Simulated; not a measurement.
## SnSeS under changes of volume

One of the cells (25.975 Å³/atom); the others are scaled copies at fixed shape and fractional positions:

```
CELL_PARAMETERS angstrom
3.76020 0.00000 0.00000
-1.88010 3.25643 0.00000
0.00000 0.00000 6.36403
ATOMIC_POSITIONS crystal
Sn 0.33333 0.66667 0.00765
Se 0.00000 0.00000 0.75771
S 0.66667 0.33333 0.23464
```

The cell comes from a database or a generator and needn't be the stable form of this composition.

* Program: an electronic-structure code
* Functional: PBEsol
* Potentials or basis: all-electron LAPW, scalar-relativistic
* Cutoff: 236 eV (chosen from the basis error)
* Basis error allowed: 0.002 eV/atom
* k mesh: 8 × 8 × 4
* Occupations: fermi-dirac, width 0.05 eV
* Spin: no spin polarisation

```csv
volume (Å³/atom),energy over the lowest point (meV/atom),pressure (GPa),gap on the mesh (eV),largest force (eV/Å)
24.417,14.49,4.0,1.03,0.703
24.936,4.58,2.2,1.00,0.463
25.456,0.00,0.7,0.96,0.244
25.975,?,?,?,?
26.495,4.52,-1.9,0.89,0.143
27.015,12.65,-3.0,0.86,0.313
27.534,24.13,-4.0,0.83,0.469
```

**Question.** What does the run at 25.975 Å³/atom give?

**Answer.** Energy over the lowest point 0.13 meV/atom; pressure -0.7 GPa; gap on the mesh 0.93 eV; largest force 0.049 eV/Å.

Worked out: A Birch-Murnaghan fit of order 3 (a polynomial in V^(-2/3)) to the other rows has its minimum at 25.70 Å³/atom with B0 = V·E''(V) = 68 GPa and B' = 4.7 at fixed shape and positions, which overstates the stiffness. It gives 0.14 meV/atom at 25.975 Å³/atom, against the run's 0.13, and -dE/dV = -0.7 GPa, against -0.7. A straight line through the other rows of the gap, of slope -1.69 eV per unit of ln V, gives 0.93 eV, against the run's 0.93.

Energies are extrapolated to zero smearing.

Caveats: spin-orbit coupling is left out, which moves the levels of the heavy elements; this functional lacks dispersion, which binds the layers, so the pressure and a relaxed spacing across them are unreliable.

A mesh can miss the band edges.

Run times: 7 timed runs behind this (PBEsol single point; inputs of 3 atoms) took 17 to 19 s of wall time each (median 18 s), on 2 threads of Arm Neoverse V2. Launch command: `dft run input.yaml --threads 2 --pin off --max-ram 6144MiB --backend cpu --events-out ev --progress --plain --runs-dir out`. The hosts were shared, so the times are rough. The program was a development build.
